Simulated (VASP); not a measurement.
## VO2: equation of state with PBEsol

The system is VO2.

```
V O
1.0
     2.51207   -1.53360    0.00000
     2.51207    1.53360    0.00000
    -1.55291    0.00000    4.80323
V O
1 2
Cartesian
  0.0000 0.0000 0.0000
  0.0740 0.0000 3.8374
  3.3972 0.0000 0.9658
```

The cell comes from a database or a generator and needn't be the stable form of this composition.

| Property | Result |
| --- | --- |
| Program | VASP 6.6.1 |
| Task | equation of state |
| Functional | PBEsol |
| Potentials or basis | VASP PAW PBE potentials, release 64 (V_sv, O) |
| Cutoff | 520 eV |
| k mesh | 10 × 10 × 6 |
| Occupations | fermi-dirac, width 0.05 eV |
| Spin | collinear spin, ferromagnetic start |
| Starting moments | [2.0, 0.0, 0.0] μB |
| Ladder | free |
| Further INCAR settings | ALGO = Normal; EDIFF = 1e-07; NBANDS = 24 |

| Quantity | Value |
| --- | --- |
| Equilibrium volume | 11.52 Å³/atom (rough: see the caveat) |
| Bulk modulus at fixed shape and positions | 206 GPa (rough) |

Energy against volume, from the lowest point:
```
volume (Å³/atom)  energy (meV/atom)
          11.596               0.00
          11.843               5.33
          12.090              16.49
          12.336              32.86
          12.583              53.85
          12.830              78.96
          13.077             107.74
```

All runs of the series together: 14 min on 1 thread of Intel(R) Xeon(R) 6975P-C (Granite Rapids), on a shared host.

Caveat: the minimum lies near or beyond the end of the volumes run; the cell was scaled at fixed shape and fractional positions, which overstates the stiffness of a crystal with free parameters, most of all of layers and chains; the PAW data sets were made with another functional, which shifts forces and pressure a little.
